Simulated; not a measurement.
A relaxation computed with an electronic-structure code, from input to last step.

```yaml
crystal:
  lattice:
    - [-5.7884259794, -5.7884259794, 5.7884259794]
    - [5.7884259794, 5.7884259794, 5.7884259794]
    - [-5.7884259794, 5.7884259794, -5.7884259794]
  atoms:
    - { symbol: Si, position: [0.5050102284, 0.1273197914, 0.4772400438] }
    - { symbol: Si, position: [-0.0597003965, 0.0281280267, 0.5972620699] }
    - { symbol: Si, position: [0.3499202523, -0.122309563, -0.1273197914] }
    - { symbol: Si, position: [-0.0050102284, -0.0277701846, 0.122309563] }
    - { symbol: Si, position: [0.5597003965, 0.6569624664, 0.5878284232] }
    - { symbol: Si, position: [-0.0691340432, 0.4027379301, 0.3430375336] }
    - { symbol: Si, position: [0.5691340432, 0.4121715768, -0.0281280267] }
    - { symbol: Si, position: [0.1500797477, 0.5227599562, 0.0277701846] }
    - { symbol: F, position: [0.4206111675, -0.197986201, -0.0280153341] }
    - { symbol: F, position: [-0.0582877856, -0.0200583295, 0.2537992518] }
    - { symbol: F, position: [0.6313496016, 0.1208540517, 0.6242315115], spin: 0.2 }
    - { symbol: F, position: [-0.0882529835, 0.0763190912, 0.7535181534] }
    - { symbol: F, position: [0.5576645043, 0.3815286544, 0.112341158] }
    - { symbol: F, position: [0.224078593, 0.6761114519, 0.1968865241] }
    - { symbol: F, position: [0.4978270948, 0.5833307824, 0.6851119926] }
    - { symbol: F, position: [-0.1606280023, 0.3679298891, 0.4376400349] }
    - { symbol: F, position: [0.5582877856, 0.3120870374, 0.5382294561] }
    - { symbol: F, position: [0.0021729052, 0.1872848978, 0.5855036876] }
    - { symbol: F, position: [0.275921407, -0.0271920689, -0.047967141] }
    - { symbol: F, position: [-0.1313496016, -0.0071180901, -0.01049555], spin: 0.2 }
    - { symbol: F, position: [0.5882529835, 0.8417711369, 0.6645720747] }
    - { symbol: F, position: [-0.0576645043, 0.5546766537, 0.3238641501] }
    - { symbol: F, position: [0.6606280023, 0.5982680372, 0.0285578914] }
    - { symbol: F, position: [0.0793888325, 0.5513734984, -0.1185973685] }
    - { symbol: F, position: [0.0697101458, -0.0285578914, 0.6320701109] }
    - { symbol: F, position: [0.5207750721, 0.047967141, 0.3238885481] }
    - { symbol: F, position: [0.1699708669, 0.1185973685, 0.197986201] }
    - { symbol: F, position: [0.5033774599, 0.01049555, -0.1208540517], spin: 0.2 }
    - { symbol: F, position: [0.1017812102, 0.4144963124, 0.4166692176] }
    - { symbol: F, position: [0.7308125036, 0.6761358499, 0.6184713456] }
    - { symbol: F, position: [0.2738575813, 0.4617705439, 0.0200583295] }
    - { symbol: F, position: [0.6771990622, 0.3354279253, -0.0763190912] }
    - { symbol: F, position: [0.9966225401, 0.3757684885, 1.0071180901], spin: 0.2 }
    - { symbol: F, position: [0.3982187898, 0.3148880074, 0.8127151022] }
    - { symbol: F, position: [0.8228009378, 0.2464818466, 0.1582288631] }
    - { symbol: F, position: [0.4302898542, 0.5623599651, 0.4017319628] }
    - { symbol: F, position: [0.9792249279, 0.8031134759, 1.0271920689] }
    - { symbol: F, position: [0.2261424187, 0.7462007482, 0.6879129626] }
    - { symbol: F, position: [0.7691874964, 0.887658842, 0.4453233463] }
    - { symbol: F, position: [0.3300291331, 1.0280153341, 0.4486265016] }
    - { symbol: Si, position: [0.75, 0.125, 0.875], spin: 0.2 }
  host:
    lattice:
      - [-2.8942129897, 2.8942129897, 2.8942129897]
      - [2.8942129897, -2.8942129897, 2.8942129897]
      - [2.8942129897, 2.8942129897, -2.8942129897]
    atoms:
      - { symbol: Si, position: [0.0, 0.0, 0.0] }
      - { symbol: F, position: [0.0, 0.6853970932, 0.0] }
      - { symbol: F, position: [0.3146029068, 0.3146029068, 0.3146029068] }
      - { symbol: F, position: [0.0, 0.0, 0.6853970932] }
      - { symbol: F, position: [0.6853970932, 0.0, 0.0] }
total_charge: 3
basis:
  ecutwfc: 420
  xc_grid: 2
kpoints:
  mp_grid: { grid: [2, 2, 2], shift: [0.5, 0.5, 0.5] }
hamiltonian:
  xc: pbe
scf:
  occupations: { method: gaussian, width: 0.01 }
output:
  forces: true
  stress: false
  eigenvalues: true
  populations: true
  charged_corrections:
    defect_position: [0.75, 0.125, 0.875]
    epsilon: [[2.0026, 0.0, 0.0], [0.0, 2.0026, 0.0], [0.0, 0.0, 2.0026]]
  write_density: true
  write_potential: true
  elf: true
  volumetric_format: npy
magnetization:
  spin_polarized: true
relax:
  adjacent_minimum: "off"
  f_tol: 0.025
  max_steps: 45
```

```bash
dft run input.yaml --threads 4 --pin off --max-ram 6144MiB --backend cpu --events-out ev --progress --plain --runs-dir out
```

Computed with an electronic-structure code, DFT PBE, scalar-relativistic, plane waves, PAW.

The cell holds a point defect: Si interstitial, charge +3.

Of 18 frames 5 are shown, positions in Å and forces in eV/Å; the SCF threshold varies from step to step.

```xyz
41
Lattice="-5.7884 -5.7884 5.7884 5.7884 5.7884 5.7884 -5.7884 5.7884 -5.7884" Properties=species:S:1:pos:R:3:forces:R:3 pbc="T T T" step=1 free_energy_over_end_meV_per_atom=29.52
Si   -4.9487    0.5762    0.8977    0.5164    0.1213   -0.0730
Si   -2.9488    3.9656   -3.6400    0.2556   -0.2780    0.1945
Si   -1.9965   -3.4704    2.0545   -0.0730   -0.1213   -0.5164
Si   -0.8397    0.5762   -0.8977   -0.5164    0.1213    0.0730
Si   -2.8396    3.9656    3.6400   -0.2556   -0.2780   -0.1945
Si    0.7457    4.7170   -0.0546   -0.1945    0.2780    0.2556
Si   -0.7457   -1.0714    5.8430    0.1945    0.2780   -0.2556
Si    1.9965    2.3180    3.7339    0.0730   -0.1213    0.5164
F    -3.4185   -3.7429    1.4508    0.0251    0.0123    0.0574
F    -1.2478    1.6904   -1.9226    0.0545    0.0025   -0.0104
F    -6.5683    0.6584    0.7408   -0.7087    0.0854   -0.1122
F    -3.4091    5.3143   -4.4308   -0.0853    0.5043   -0.3162
F    -1.6698   -0.3693    4.7862   -0.0297   -0.0093    0.0114
F     1.4769    3.7562    4.0710   -0.0279    0.0639   -0.0793
F    -3.4708    4.4607    2.2925    0.0032    0.0292    0.0036
F     0.5263    5.5928   -1.3333    0.0253   -0.0183   -0.1007
F    -4.5406    1.6904    1.9226   -0.0545    0.0025    0.0104
F    -2.3176    4.4607   -2.2925   -0.0032    0.0292   -0.0036
F    -1.4769   -2.0322    1.7174    0.0279    0.0639    0.0793
F     0.7799    0.6584   -0.7408    0.7087    0.0854    0.1122
F    -2.3794    5.3143    4.4308    0.0853    0.5043    0.3162
F     1.6698    5.4192    1.0023    0.0297   -0.0093   -0.0114
F    -0.5263   -0.1957    7.1217   -0.0253   -0.0183    0.1007
F     3.4185    2.0456    4.3376   -0.0251    0.0123   -0.0574
F    -4.2275    3.0899   -3.4205   -0.1007    0.0183   -0.0253
F    -4.6116   -0.8620    1.4173   -0.0793   -0.0639    0.0279
F    -1.4434    0.8487    0.5243    0.0574   -0.0123   -0.0251
F    -2.1535   -3.5526    3.6741   -0.1122   -0.0854    0.7087
F    -0.6017    4.2220    0.5766    0.0036   -0.0292   -0.0032
F    -3.8965    3.2635    4.5640    0.0114    0.0093    0.0297
F     0.9716    1.2038    4.1420   -0.0104   -0.0025   -0.0545
F    -1.5366   -2.4201    6.3033   -0.3162   -0.5043    0.0853
F    -9.4234    2.2359    2.1144    0.1122   -0.0854   -0.7087
F    -5.1867    4.2220   -0.5766   -0.0036   -0.0292    0.0032
F    -4.2519   -2.4201    5.2736    0.3162   -0.5043   -0.0853
F    -1.5609    3.0899    3.4205    0.1007    0.0183    0.0253
F    -6.9652    4.9264    4.3711    0.0793   -0.0639   -0.0279
F    -0.9716    6.9923    1.6464    0.0104   -0.0025    0.0545
F    -1.8920    3.2635    7.0128   -0.0114    0.0093   -0.0297
F     1.4434    6.6371    5.2641   -0.0574   -0.0123    0.0251
Si   -8.6826    1.4471    0.0000    0.0000    0.0000    0.0000
41
Lattice="-5.7884 -5.7884 5.7884 5.7884 5.7884 5.7884 -5.7884 5.7884 -5.7884" Properties=species:S:1:pos:R:3:forces:R:3 pbc="T T T" step=5 free_energy_over_end_meV_per_atom=4.06
Si   -5.1284    0.6537    0.8469    0.1734   -0.1322    0.0658
Si   -2.9180    4.0866   -3.7322   -0.1754   -0.1388    0.0485
Si   -2.0473   -3.5480    2.2341    0.0658    0.1322   -0.1734
Si   -0.6601    0.6537   -0.8469   -0.1734   -0.1322   -0.0658
Si   -2.8704    4.0866    3.7322    0.1754   -0.1388   -0.0485
Si    0.8380    4.5961   -0.0238   -0.0485    0.1388   -0.1754
Si   -0.8380   -1.1924    5.8122    0.0485    0.1388    0.1754
Si    2.0473    2.2405    3.5543   -0.0658    0.1322    0.1734
F    -3.4755   -3.7937    1.6496    0.0134    0.0027    0.1097
F    -1.0343    1.7845   -1.8591    0.1198   -0.0042    0.0351
F    -6.8096    0.7427    0.6757   -0.0147    0.0643   -0.0418
F    -3.3710    5.4826   -4.5423    0.0642   -0.0578    0.0158
F    -1.7734   -0.5025    4.7644   -0.0215   -0.0429   -0.0022
F     1.5042    3.6795    3.8388    0.0788   -0.1593   -0.1467
F    -3.4928    4.5938    2.3899    0.0190    0.0408    0.0469
F     0.6462    5.4279   -1.3350    0.0491   -0.1543    0.1423
F    -4.7541    1.7845    1.8591   -0.1198   -0.0042   -0.0351
F    -2.2956    4.5938   -2.3899   -0.0190    0.0408   -0.0469
F    -1.5042   -2.1090    1.9496   -0.0788   -0.1593    0.1467
F     1.0212    0.7427   -0.6757    0.0147    0.0643    0.0418
F    -2.4174    5.4826    4.5423   -0.0642   -0.0578   -0.0158
F     1.7734    5.2859    1.0240    0.0215   -0.0429    0.0022
F    -0.6462   -0.3605    7.1234   -0.0491   -0.1543   -0.1423
F     3.4755    1.9947    4.1388   -0.0134    0.0027   -0.1097
F    -4.2292    3.2547   -3.5404    0.1423    0.1543   -0.0491
F    -4.8438   -0.7853    1.3900   -0.1467    0.1593   -0.0788
F    -1.2446    0.8995    0.5813    0.1097   -0.0027   -0.0134
F    -2.2185   -3.6369    3.9154   -0.0418   -0.0643    0.0147
F    -0.5043    4.0888    0.5986    0.0469   -0.0408   -0.0190
F    -3.9182    3.3968    4.6676   -0.0022    0.0429    0.0215
F     1.0351    1.1097    3.9285    0.0351    0.0042   -0.1198
F    -1.6480   -2.5884    6.2652    0.0158    0.0578   -0.0642
F    -9.3583    2.1515    1.8730    0.0418   -0.0643   -0.0147
F    -5.2841    4.0888   -0.5986   -0.0469   -0.0408    0.0190
F    -4.1404   -2.5884    5.3116   -0.0158    0.0578    0.0642
F    -1.5592    3.2547    3.5404   -0.1423    0.1543    0.0491
F    -6.7331    5.0032    4.3984    0.1467    0.1593    0.0788
F    -1.0351    6.8981    1.8599   -0.0351    0.0042    0.1198
F    -1.8702    3.3968    6.9093    0.0022    0.0429   -0.0215
F     1.2446    6.6879    5.2071   -0.1097   -0.0027    0.0134
Si   -8.6826    1.4471    0.0000    0.0000    0.0000    0.0000
41
Lattice="-5.7884 -5.7884 5.7884 5.7884 5.7884 5.7884 -5.7884 5.7884 -5.7884" Properties=species:S:1:pos:R:3:forces:R:3 pbc="T T T" step=9 free_energy_over_end_meV_per_atom=0.45
Si   -5.2502    0.7264    0.8111   -0.0078   -0.0187    0.0036
Si   -3.0045    3.9018   -3.6999   -0.0026    0.0691   -0.0736
Si   -2.0832   -3.6207    2.3560    0.0036    0.0187    0.0078
Si   -0.5382    0.7264   -0.8111    0.0078   -0.0187   -0.0036
Si   -2.7839    3.9018    3.6999    0.0026    0.0691    0.0736
Si    0.8057    4.7808   -0.1103    0.0736   -0.0691   -0.0026
Si   -0.8057   -1.0076    5.8987   -0.0736   -0.0691    0.0026
Si    2.0832    2.1678    3.4324   -0.0036    0.0187   -0.0078
F    -3.5117   -3.8896    1.7952   -0.0050    0.0058    0.0086
F    -0.8651    1.8387   -1.8494    0.0196   -0.0161    0.0003
F    -6.9594    0.8461    0.6112    0.0701    0.0316    0.0340
F    -3.3926    5.2831   -4.5046    0.0207   -0.0102    0.0080
F    -1.6968   -0.2875    4.8274    0.0320    0.0082    0.0328
F     1.5787    3.6270    3.6222    0.0123   -0.0024    0.0060
F    -3.3787    4.3864    2.3331    0.0071   -0.0232   -0.0063
F     0.6511    5.5879   -1.4402   -0.0244    0.0407    0.0106
F    -4.9233    1.8387    1.8494   -0.0196   -0.0161   -0.0003
F    -2.4098    4.3864   -2.3331   -0.0071   -0.0232    0.0063
F    -1.5787   -2.1614    2.1662   -0.0123   -0.0024   -0.0060
F     1.1709    0.8461   -0.6112   -0.0701    0.0316   -0.0340
F    -2.3958    5.2831    4.5046   -0.0207   -0.0102   -0.0080
F     1.6968    5.5009    0.9610   -0.0320    0.0082   -0.0328
F    -0.6511   -0.2005    7.2286    0.0244    0.0407   -0.0106
F     3.5117    1.8988    3.9933    0.0050    0.0058   -0.0086
F    -4.3344    3.0947   -3.5453    0.0106   -0.0407    0.0244
F    -5.0605   -0.7328    1.3155    0.0060    0.0024   -0.0123
F    -1.0991    0.9954    0.6175    0.0086   -0.0058    0.0050
F    -2.2830   -3.7403    4.0651    0.0340   -0.0316   -0.0701
F    -0.5611    4.2962    0.4844   -0.0063    0.0232   -0.0071
F    -3.8552    3.1818    4.5910    0.0328   -0.0082   -0.0320
F     1.0448    1.0555    3.7593    0.0003    0.0161   -0.0196
F    -1.6104   -2.3888    6.2868    0.0080    0.0102   -0.0207
F    -9.2938    2.0481    1.7233   -0.0340   -0.0316    0.0701
F    -5.2273    4.2962   -0.4844    0.0063    0.0232    0.0071
F    -4.1780   -2.3888    5.2900   -0.0080    0.0102    0.0207
F    -1.4540    3.0947    3.5453   -0.0106   -0.0407   -0.0244
F    -6.5164    5.0556    4.4729   -0.0060    0.0024    0.0123
F    -1.0448    6.8440    2.0291   -0.0003    0.0161    0.0196
F    -1.9332    3.1818    6.9858   -0.0328   -0.0082    0.0320
F     1.0991    6.7838    5.1710   -0.0086   -0.0058   -0.0050
Si   -8.6826    1.4471    0.0000    0.0000    0.0000    0.0000
41
Lattice="-5.7884 -5.7884 5.7884 5.7884 5.7884 5.7884 -5.7884 5.7884 -5.7884" Properties=species:S:1:pos:R:3:forces:R:3 pbc="T T T" step=14 free_energy_over_end_meV_per_atom=0.09
Si   -5.2665    0.6868    0.7791    0.0310   -0.0041   -0.0304
Si   -3.0735    3.8835   -3.7004    0.0438   -0.0410    0.0157
Si   -2.1152   -3.5810    2.3723   -0.0304    0.0041   -0.0310
Si   -0.5219    0.6868   -0.7791   -0.0310   -0.0041    0.0304
Si   -2.7149    3.8835    3.7004   -0.0438   -0.0410   -0.0157
Si    0.8062    4.7991   -0.1793   -0.0157    0.0410    0.0438
Si   -0.8062   -0.9893    5.9677    0.0157    0.0410   -0.0438
Si    2.1152    2.2074    3.4161    0.0304    0.0041    0.0310
F    -3.5599   -3.8990    1.8807    0.0123   -0.0118    0.0247
F    -0.9293    1.7406   -1.8478    0.0070   -0.0126    0.0035
F    -6.9801    0.8683    0.6793    0.0158   -0.0028    0.0008
F    -3.4280    5.2621   -4.5208   -0.0061   -0.0141    0.0011
F    -1.6717   -0.2316    4.9025   -0.0107   -0.0173    0.0081
F     1.7011    3.6961    3.5971   -0.0219   -0.0078   -0.0149
F    -3.3098    4.3612    2.3309    0.0174    0.0147    0.0036
F     0.6467    5.5922   -1.5180    0.0001   -0.0157   -0.0206
F    -4.8591    1.7406    1.8478   -0.0070   -0.0126   -0.0035
F    -2.4786    4.3612   -2.3309   -0.0174    0.0147   -0.0036
F    -1.7011   -2.0923    2.1913    0.0219   -0.0078    0.0149
F     1.1917    0.8683   -0.6793   -0.0158   -0.0028   -0.0008
F    -2.3604    5.2621    4.5208    0.0061   -0.0141   -0.0011
F     1.6717    5.5568    0.8859    0.0107   -0.0173   -0.0081
F    -0.6467   -0.1962    7.3065   -0.0001   -0.0157    0.0206
F     3.5599    1.8894    3.9077   -0.0123   -0.0118   -0.0247
F    -4.4122    3.0904   -3.5409   -0.0206    0.0157   -0.0001
F    -5.0855   -0.8019    1.1931   -0.0149    0.0078    0.0219
F    -1.0135    1.0048    0.6656    0.0247    0.0118   -0.0123
F    -2.2149   -3.7625    4.0859    0.0008    0.0028   -0.0158
F    -0.5633    4.3214    0.4156    0.0036   -0.0147   -0.0174
F    -3.7801    3.1258    4.5659    0.0081    0.0173    0.0107
F     1.0465    1.1536    3.8235    0.0035    0.0126   -0.0070
F    -1.6266   -2.3679    6.3222    0.0011    0.0141    0.0061
F    -9.3619    2.0259    1.7025   -0.0008    0.0028    0.0158
F    -5.2251    4.3214   -0.4156   -0.0036   -0.0147    0.0174
F    -4.1618   -2.3679    5.2546   -0.0011    0.0141   -0.0061
F    -1.3762    3.0904    3.5409    0.0206    0.0157    0.0001
F    -6.4913    4.9865    4.5953    0.0149    0.0078   -0.0219
F    -1.0465    6.9420    1.9649   -0.0035    0.0126    0.0070
F    -2.0083    3.1258    7.0110   -0.0081    0.0173   -0.0107
F     1.0135    6.7932    5.1228   -0.0247    0.0118    0.0123
Si   -8.6826    1.4471    0.0000    0.0000    0.0000    0.0000
41
Lattice="-5.7884 -5.7884 5.7884 5.7884 5.7884 5.7884 -5.7884 5.7884 -5.7884" Properties=species:S:1:pos:R:3:forces:R:3 pbc="T T T" step=18 free_energy_over_end_meV_per_atom=0.00
Si   -5.2824    0.6688    0.7490   -0.0089   -0.0143   -0.0019
Si   -3.1208    3.8813   -3.6869   -0.0040    0.0031   -0.0033
Si   -2.1452   -3.5630    2.3882   -0.0019    0.0143    0.0089
Si   -0.5060    0.6688   -0.7490    0.0089   -0.0143    0.0019
Si   -2.6676    3.8813    3.6869    0.0040    0.0031    0.0033
Si    0.7927    4.8013   -0.2266    0.0033   -0.0031   -0.0040
Si   -0.7927   -0.9871    6.0150   -0.0033   -0.0031    0.0040
Si    2.1452    2.2254    3.4003    0.0019    0.0143   -0.0089
F    -3.6127   -3.8669    1.9605    0.0011   -0.0102   -0.0017
F    -0.9752    1.7193   -1.7945   -0.0070    0.0011    0.0035
F    -6.9960    0.8797    0.7184   -0.0018   -0.0058   -0.0006
F    -3.4593    5.2458   -4.5363    0.0030    0.0037   -0.0042
F    -1.6379   -0.2039    4.9530    0.0080    0.0007   -0.0022
F     1.7284    3.7143    3.5722   -0.0043   -0.0053   -0.0016
F    -3.2531    4.3836    2.3221   -0.0031   -0.0035    0.0025
F     0.6270    5.5726   -1.5782   -0.0007    0.0036    0.0013
F    -4.8133    1.7193    1.7945    0.0070    0.0011   -0.0035
F    -2.5354    4.3836   -2.3221    0.0031   -0.0035   -0.0025
F    -1.7284   -2.0741    2.2162    0.0043   -0.0053    0.0016
F     1.2076    0.8797   -0.7184    0.0018   -0.0058    0.0006
F    -2.3291    5.2458    4.5363   -0.0030    0.0037    0.0042
F     1.6379    5.5845    0.8354   -0.0080    0.0007    0.0022
F    -0.6270   -0.2159    7.3666    0.0007    0.0036   -0.0013
F     3.6127    1.9215    3.8279   -0.0011   -0.0102    0.0017
F    -4.4724    3.1101   -3.5212    0.0013   -0.0036    0.0007
F    -5.1105   -0.8201    1.1658   -0.0016    0.0053    0.0043
F    -0.9337    0.9727    0.7185   -0.0017    0.0102   -0.0011
F    -2.1758   -3.7739    4.1018   -0.0006    0.0058    0.0018
F    -0.5721    4.2991    0.3589    0.0025    0.0035    0.0031
F    -3.7296    3.0982    4.5321   -0.0022   -0.0007   -0.0080
F     1.0997    1.1749    3.8694    0.0035   -0.0011    0.0070
F    -1.6421   -2.3516    6.3535   -0.0042   -0.0037   -0.0030
F    -9.4011    2.0145    1.6866    0.0006    0.0058   -0.0018
F    -5.2163    4.2991   -0.3589   -0.0025    0.0035   -0.0031
F    -4.1464   -2.3516    5.2233    0.0042   -0.0037    0.0030
F    -1.3161    3.1101    3.5212   -0.0013   -0.0036   -0.0007
F    -6.4664    4.9683    4.6226    0.0016    0.0053   -0.0043
F    -1.0997    6.9633    1.9190   -0.0035   -0.0011   -0.0070
F    -2.0588    3.0982    7.0447    0.0022   -0.0007    0.0080
F     0.9337    6.7611    5.0699    0.0017    0.0102    0.0011
Si   -8.6826    1.4471    0.0000    0.0000    0.0000    0.0000
```

Time: 7.8 min on 4 threads of Intel(R) Xeon(R) Platinum 8488C (Sapphire Rapids) (shared host), peak memory 2.9 GiB.